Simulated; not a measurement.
**Is this ZnCdSe2 stable against decomposition?**

The calculation used an electronic-structure code, DFT PBE, scalar-relativistic, plane waves, PAW. Settings: cutoff 420 eV, Γ-centred meshes spaced at most about 0.3 Å⁻¹ (2π included), Gaussian smearing. No spin polarisation.

Formation energies are uncorrected and refer to the elements' standard structures at the same level.

These are static total energies at zero pressure. The reference form of Se is held partly by dispersion forces, which this level lacks.

The competitors are the elements and 9 reference phases of this chemical system (from databases or known types, among them CdSe, CdSe2, Zn3Cd, Zn3CdSe4, Zn4CdSe5, ZnCd3Se4, ZnCdSe2, ZnSe), relaxed at the same level; other known phases may be missing.

The candidate was reached from: ZnCdSe2 type (P3m1).

```
CELL_PARAMETERS angstrom
4.20450 0.00000 0.00000
-2.10225 3.64121 0.00000
0.00000 0.00000 6.94558
ATOMIC_POSITIONS crystal
Zn 0.00000 0.00000 0.00049
Cd 0.66667 0.33333 0.49448
Se 0.66667 0.33333 0.10960
Se 0.00000 0.00000 0.64344
```

The lowest competing mixture at this composition:

```csv
phase,space group,source,share of atoms,ΔE_f (eV/atom)
CdSe,F-43m (No. 216),Materials Project,0.5000,-0.633
ZnSe,F-43m (No. 216),Materials Project,0.5000,-0.713
```

Q: What are the hull's energy here, the candidate's formation energy and its margin?

A: The hull lies at -0.673 eV/atom, the weighted sum of the last column. The candidate has -0.644 eV/atom, which is 29 meV/atom above it. The same end was reached from a Materials Project cell. Such a margin is small enough for a metastable phase. Checks: phonons real on a 2×2×1 q mesh, imaginary between its points (to 17i cm⁻¹, which can come from the interpolation).
